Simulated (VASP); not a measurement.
# TiCo2 (Fd-3m) in VASP: single point with PBE

Aim: the single point of TiCo2 with PBE.

All numbers are computed with VASP 6.6.1; they aren't measurements. Logs are shortened: lines on timing, memory, paths and dates and some standing lists are left out, and cuts for length are marked.

### Step 1. The structure

The structure is cubic, space group Fd-3m (No. 227). The conventional cell has a = 6.658 Å, b = 6.658 Å, c = 6.658 Å, α = 90.00°, β = 90.00°, γ = 90.00°. Around Ti (site symmetry -43m) lie 12 Co at 2.76 Å and 4 Ti at 2.88 Å. Co (site symmetry -3m) has 6 Co at 2.35 Å as nearest neighbours.

### Step 2. Single point, PBE, collinear spin, typed start

Contents of INCAR:

```
SYSTEM = TiCo2
PREC = Accurate ; ENCUT = 520
EDIFF = 1E-6 ; ISMEAR = 0
SIGMA = 0.1 ; LREAL = .FALSE.
LASPH = .TRUE. ; NELM = 150
ALGO = Fast ; ISIF = 2
LWAVE = .FALSE. ; LCHARG = .FALSE.
ISPIN = 2 ; MAGMOM = -0.3 -0.3 0.86 0.86 0.86 0.86
LORBIT = 11 ; LMAXMIX = 4
GGA = PE ; NBANDS = 43
```

Contents of KPOINTS:

```
Automatic mesh
0
G
  10 10 10
  0 0 0
```

Contents of POSCAR:

```
TiCo2
1.0
    0.0000000000      3.3288328674      3.3288328674
    3.3288328674      0.0000000000      3.3288328674
    3.3288328674      3.3288328674      0.0000000000
Ti Co
2 4
Direct
    0.5000000000      0.5000000000      0.5000000000
    0.7500000000      0.7500000000      0.7500000000
    0.1250000000      0.1250000000      0.1250000000
    0.6250000000      0.1250000000      0.1250000000
    0.1250000000      0.1250000000      0.6250000000
    0.1250000000      0.6250000000      0.1250000000
```

Potentials or basis: VASP PAW PBE potentials, release 64 (Ti_sv, Co).

Run with:

```sh
> cat potpaw_PBE.64/Ti_sv/POTCAR potpaw_PBE.64/Co/POTCAR > POTCAR
> mpirun -np 1 vasp_std > vasp.out
```

OUTCAR:

```text
SYSTEM = TiCo2
   PREC = Accurate
   ENCUT = 520
   EDIFF = 1E-6
   ISMEAR = 0
   LREAL = .FALSE.
   LASPH = .TRUE.
   NELM = 150
   ISIF = 2
   ISPIN = 2
   LORBIT = 11
   GGA = PE

 ion  position               nearest neighbor table
   1  0.500  0.500  0.500-   5 2.76   6 2.76   4 2.76   5 2.76   4 2.76   6 2.76   3 2.76   3 2.76
                             3 2.76   4 2.76   5 2.76   6 2.76   2 2.88   2 2.88   2 2.88   2 2.88
   2  0.750  0.750  0.750-   4 2.76   6 2.76   4 2.76   5 2.76   5 2.76   6 2.76   3 2.76   6 2.76
                             3 2.76   3 2.76   4 2.76   5 2.76   1 2.88   1 2.88   1 2.88   1 2.88
   3  0.125  0.125  0.125-   4 2.35   5 2.35   6 2.35   5 2.35   6 2.35   4 2.35   1 2.76   2 2.76
                             1 2.76   2 2.76   1 2.76   2 2.76
   4  0.625  0.125  0.125-   3 2.35   5 2.35   6 2.35   3 2.35   5 2.35   6 2.35   2 2.76   1 2.76
                             2 2.76   1 2.76   1 2.76   2 2.76
   5  0.125  0.125  0.625-   3 2.35   3 2.35   4 2.35   6 2.35   6 2.35   4 2.35   1 2.76   2 2.76
                             1 2.76   2 2.76   1 2.76   2 2.76
   6  0.125  0.625  0.125-   3 2.35   5 2.35   3 2.35   4 2.35   5 2.35   4 2.35   1 2.76   2 2.76
                             1 2.76   2 2.76   1 2.76   2 2.76

  LATTYP: Found a face centered cubic cell.
 ALAT       =     6.6576657348

  Lattice vectors:

 A1 = (   0.0000000000,   3.3288328674,   3.3288328674)
 A2 = (   3.3288328674,   0.0000000000,   3.3288328674)
 A3 = (   3.3288328674,   3.3288328674,   0.0000000000)

Analysis of symmetry for initial positions (statically):
=====================================================================
 Subroutine PRICEL returns:
 Original cell was already a primitive cell.

 Routine SETGRP: Setting up the symmetry group for a
 face centered cubic supercell.

 Subroutine GETGRP returns: Found 48 space group operations
 (whereof 24 operations were pure point group operations)
 out of a pool of 48 trial point group operations.

The static configuration has the point symmetry T_d .
 The point group associated with its full space group is O_h .

Analysis of symmetry for dynamics (positions and initial velocities):
=====================================================================
 Subroutine PRICEL returns:
 Original cell was already a primitive cell.

 Routine SETGRP: Setting up the symmetry group for a
 face centered cubic supercell.

 Subroutine GETGRP returns: Found 48 space group operations
 (whereof 24 operations were pure point group operations)
 out of a pool of 48 trial point group operations.

The dynamic configuration has the point symmetry T_d .
 The point group associated with its full space group is O_h .

Analysis of structural, dynamic, and magnetic symmetry:
=====================================================================
[... 163 lines left out ...]
  ext. energy  EPLUGINS =         0.00000000
  ---------------------------------------------------
  free energy    TOTEN  =       -45.68019079 eV

  energy without entropy =      -45.63657899  energy(sigma->0) =      -45.65838489

 E-fermi :  10.0992     XC(G=0): -12.8924

 val. band max:       10.0975519024   @ k =   0.2000   0.0000   0.0000
 cond. band min:      10.1046908218   @ k =  -0.3000   0.4000   0.1000
 fundamental gap:      0.0071389195
 Fermi energy:        10.0991906299

 spin component 1

 k-point     1 :       0.0000    0.0000    0.0000
  band No.  band energies     occupation
      1     -46.9751      1.00000
      2     -46.8869      1.00000
      3     -23.2680      1.00000
      4     -23.2680      1.00000
      5     -23.2680      1.00000
      6     -23.0737      1.00000
[... 1069 lines left out ...]
     41      13.1995      0.00000
     42      13.2581      0.00000

 [... further k-points ...]

 spin component 2

 k-point     1 :       0.0000    0.0000    0.0000
  band No.  band energies     occupation
      1     -47.1293      1.00000
      2     -47.0408      1.00000
      3     -23.4244      1.00000
      4     -23.4244      1.00000
      5     -23.4244      1.00000
      6     -23.2291      1.00000
[... 1069 lines left out ...]
     41      13.1755      0.00000
     42      13.2384      0.00000

 [... further k-points ...]

 [bands above 42 left out]

------------------------ aborting loop because EDIFF is reached ----------------------------------------

  FORCE on cell =-STRESS in cart. coord.  units (eV):
  Direction    XX          YY          ZZ          XY          YZ          ZX
  --------------------------------------------------------------------------------------
  -------------------------------------------------------------------------------------
  Total       -0.7257850     -0.7257850     -0.7257850     -0.0000000      0.0000000      0.0000000
  in kB      -15.7620471    -15.7620471    -15.7620471     -0.0000000      0.0000000      0.0000000
  external PRESSURE =     -15.7620471 kB  Pullay stress =       0.0000000 kB

 VOLUME and BASIS-vectors are now :
 -----------------------------------------------------------------------------
  energy-cutoff  :      520.00
  volume of cell :       73.77
      direct lattice vectors                 reciprocal lattice vectors
     0.000000000  3.328832867  3.328832867    -0.150202795  0.150202795  0.150202795
     3.328832867  0.000000000  3.328832867     0.150202795 -0.150202795  0.150202795
     3.328832867  3.328832867  0.000000000     0.150202795  0.150202795 -0.150202795

 POSITION                                       TOTAL-FORCE (eV/Angst)
 -----------------------------------------------------------------------------------
      3.32883      3.32883      3.32883         0.000000      0.000000      0.000000
      4.99325      4.99325      4.99325        -0.000000     -0.000000     -0.000000
      0.83221      0.83221      0.83221         0.000000     -0.000000     -0.000000
      0.83221      2.49662      2.49662         0.000000     -0.000000     -0.000000
      2.49662      2.49662      0.83221         0.000000     -0.000000     -0.000000
      2.49662      0.83221      2.49662         0.000000     -0.000000     -0.000000
 -----------------------------------------------------------------------------------
    total drift:                                0.000000      0.000000      0.000000

  FREE ENERGIE OF THE ION-ELECTRON SYSTEM (eV)
  ---------------------------------------------------
  free  energy   TOTEN  =       -45.6801907912 eV

  energy  without entropy=      -45.6365789908  energy(sigma->0) =      -45.65838489

 total charge

# of ion       s       p       d       tot
------------------------------------------
    1        2.221   6.150   1.828  10.199
    2        2.221   6.150   1.828  10.199
    3        0.542   0.565   7.319   8.427
    4        0.542   0.565   7.319   8.427
    5        0.542   0.565   7.319   8.427
    6        0.542   0.565   7.319   8.427
--------------------------------------------------
tot          6.611  14.561  32.933  54.105

 magnetization (x)

# of ion       s       p       d       tot
------------------------------------------
    1       -0.002  -0.012  -0.158  -0.172
    2       -0.002  -0.012  -0.158  -0.172
    3        0.000  -0.005   0.438   0.433
    4        0.000  -0.005   0.438   0.433
    5        0.000  -0.005   0.438   0.433
    6        0.000  -0.005   0.438   0.433
--------------------------------------------------
tot         -0.004  -0.043   1.437   1.390
```

It took 6.3 min on 1 thread of Intel Xeon 6975P-C (Granite Rapids), shared host; peak memory 0.38 GiB.

What came out:

- Free energy: -45.6802 eV
- Pressure: -1.6 GPa
- Band gap on the k mesh: none (metal or under the smearing width)
- Net moment: 1.27 μB per cell
- Site moments: Ti -0.17; Co +0.43 μB
- Valence electrons inside the program's atomic spheres: Ti 10.20; Co 8.43
